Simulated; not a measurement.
The system is HgTe.

```
Hg Te
1.0
     0.00000    3.18000    3.18000
     3.18000    0.00000    3.18000
     3.18000    3.18000    0.00000
Hg Te
1 1
Direct
  0.00000 0.00000 0.00000
  0.50000 0.50000 0.50000
```

Measurements of this composition are mostly on another form, of space group No. 216.

```yaml
Program: an electronic-structure code
Task: relaxation of cell and atoms
Functional: PBEsol
Dispersion: D4
Potentials_or_basis: built-in PAW
Cutoff: "420 eV (not typed: the program's choice for these potentials)"
k_mesh: 7 × 7 × 7
Occupations: fermi-dirac, width 0.05 eV
Spin: no spin polarisation
```

At the start: volume 32.16 Å³/atom.

Question: Where does the relaxation end?

Answer: It ends after 6 steps and the volume is 26.32 Å³/atom (-18.1 %); space group Fm-3m (No. 225, to 0.05 Å).

Step by step:
```tsv
step	energy change (eV)	largest force (eV/Å)	volume (Å³)
1	0.0000	0.0000	64.31
2	-0.3194	0.0000	55.36
3	-0.3360	0.0000	51.08
4	-0.3454	0.0000	52.81
5	-0.3455	0.0000	52.64
6	-0.3435	0.0000	52.64
```

Final structure:
```
Hg Te
1.0
     0.00000    2.97467    2.97467
     2.97467    0.00000    2.97467
     2.97467    2.97467    0.00000
Hg Te
1 1
Direct
  0.00000 0.00000 0.00000
  0.50000 0.50000 0.50000
```

Caveat: the volume moved by over 15 %; the plane-wave basis is chosen anew once the cell has moved, so the energies of steps on either side of that aren't comparable; the volume moved by -18 % from the deposited cell, more than functionals usually miss; pairwise dispersion overbinds metals, which lowers pressure and volume; the PAW data sets come from PBE, with cores solved anew for the run's functional, which leaves a small shift of forces and pressure.

Cost: the PBEsol+D4 cell relaxation behind this (2 atoms in its input) took 5.1 s of wall time on 2 threads of Arm Neoverse V2, with a peak memory of 0.34 GiB. The command was `dft run input.yaml --threads 2 --pin off --max-ram 5632MiB --backend cpu --events-out ev --progress --plain --runs-dir out`. The host was shared, and the program was a development build.
